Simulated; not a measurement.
**ThAs: a relaxation**

Wanted: a converged relaxation for ThAs, and a check of what comes out. The structure is shown as the input types it.

Program: an electronic-structure code. Level of theory: DFT, LDA, PAW with the program's default frozen-core files, scalar-relativistic; relaxation of atoms. These are calculated values, not measurements.

## Step 1: The structure to begin with

It takes space group Fm-3m (No. 225, cubic). Conventional cell: a = 11.285 Å, b = 11.285 Å, c = 11.285 Å, α = 90.00°, β = 90.00°, γ = 90.00°.

Coordinates:

```cif
data_structure
_symmetry_space_group_name_H-M 'P 1'
_symmetry_Int_Tables_number 1
_cell_length_a 7.9800
_cell_length_b 7.9800
_cell_length_c 7.9800
_cell_angle_alpha 60.000
_cell_angle_beta 60.000
_cell_angle_gamma 60.000
_cell_volume 359.33
loop_
_atom_site_label
_atom_site_type_symbol
_atom_site_fract_x
_atom_site_fract_y
_atom_site_fract_z
_atom_site_occupancy
Th1 Th 0.00000 0.00000 0.00000 1
As1 As 0.50000 0.50000 0.50000 1
```

## Step 2: Running it

input.yaml reads:

```yaml
crystal:
  lattice:
    - [0.0, 5.64272213, 5.64272213]
    - [5.64272213, 0.0, 5.64272213]
    - [5.64272213, 5.64272213, 0.0]
  atoms:
    - { symbol: Th, position: [0.0, 0.0, 0.0] }
    - { symbol: As, position: [0.5, 0.5, 0.5] }
kpoints:
  mp_grid: { grid: [14, 14, 14] }
scf:
  occupations: { method: fermi_dirac, width: 0.08 }
  max_iter: 80
hamiltonian:
  xc: lda
  pseudopotentials: { kind: paw }
relax:
  f_tol: 0.002
  max_steps: 80
output:
  forces: true
  stress: true
  write_density: true
  write_potential: true
  elf: true
  volumetric_format: npy
```

The run is started by

```sh
$ dft run input.yaml --threads 1 --pin off --max-ram 2560MiB --backend cpu --events-out ev --progress --plain --runs-dir out
```

**Question.** How will this run end, and is anything wrong with its input?

This run ends as converged, with warnings (stress scf threshold loose). Its log warns: «output.stress: scf.convergence.dr2_threshold = 1e-7 eV (the SCF's general default) is looser than the 2e-10 eV advised for a printed stress (1e-10 eV for each atom of the ...»

The structure is inflated by the factor 1.89 between bohr and ångström. The shortest distance in the input is 5.64 Å, between atoms 1 (Th) and 2 (As).

What to do: convert the lengths to the unit that the input reads.

Run times: of two timed runs behind this (inputs of 2 atoms), the shorter took 4.2 s of wall time and the longer 74 s, on one thread of Intel Xeon 6975P-C (Granite Rapids). Of these: LDA relaxation, 4.2 s. The hosts were shared, and the program was a development build.
